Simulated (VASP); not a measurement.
The system is NbB2.

```
CELL_PARAMETERS angstrom
3.11109 0.00000 0.00000
-1.55555 2.69429 0.00000
0.00000 0.00000 3.34521
ATOMIC_POSITIONS crystal
Nb 0.00000 0.00000 0.00000
B 0.33333 0.66667 0.50000
B 0.66667 0.33333 0.50000
```

The cell is a database's computed one.

| Quantity | Value |
| --- | --- |
| Program | VASP 6.6.1 |
| Task | relaxation of cell and atoms |
| Functional | PBEsol |
| Potentials or basis | VASP PAW PBE potentials, release 64 (Nb_sv, B) |
| Cutoff | 600 eV |
| k mesh | 15 × 15 × 12 |
| Occupations | gaussian, width 0.1 eV |
| Spin | no spin polarisation |

At the start: pressure -7.7 GPa; volume 9.35 Å³/atom.

**Question.** How do energy, volume and symmetry change on relaxing?

**Answer.** Over 9 steps the energy falls by 6.9 meV/atom and the volume is 9.09 Å³/atom (-2.7 %); space group P6/mmm (No. 191, to 0.05 Å).

Step by step:
| step | energy change (eV) | largest force (eV/Å) | pressure (GPa) | volume (Å³) |
| --- | --- | --- | --- | --- |
| 1 | 0.0000 | 0.0000 | -7.69 | 28.04 |
| 2 | 0.0184 | 0.0000 | 12.51 | 26.26 |
| 3 | -0.0194 | 0.0000 | 0.14 | 27.28 |
| 4 | -0.0194 | 0.0000 | 0.30 | 27.26 |
| 5 | -0.0206 | 0.0000 | 0.16 | 27.27 |
| 6 | -0.0207 | 0.0000 | 0.13 | 27.27 |
| 7 | -0.0207 | 0.0000 | 0.12 | 27.27 |
| 8 | -0.0207 | 0.0000 | -0.14 | 27.29 |
| 9 | -0.0207 | 0.0000 | 0.00 | 27.28 |

Final structure:
```
CELL_PARAMETERS angstrom
3.09475 0.00000 0.00000
-1.54737 2.68013 0.00000
0.00000 0.00000 3.28866
ATOMIC_POSITIONS crystal
Nb 0.00000 0.00000 0.00000
B 0.33333 0.66667 0.50000
B 0.66667 0.33333 0.50000
```

Caveat: the PAW data sets were made with another functional, which shifts forces and pressure a little.

The PBEsol cell relaxation behind this (3 atoms in its input) took 9.7 min (wall time) on one MPI rank of Intel Xeon 6975P-C (Granite Rapids). The command was `mpirun -np 1 vasp_std > vasp.out`. The host was shared with other jobs.
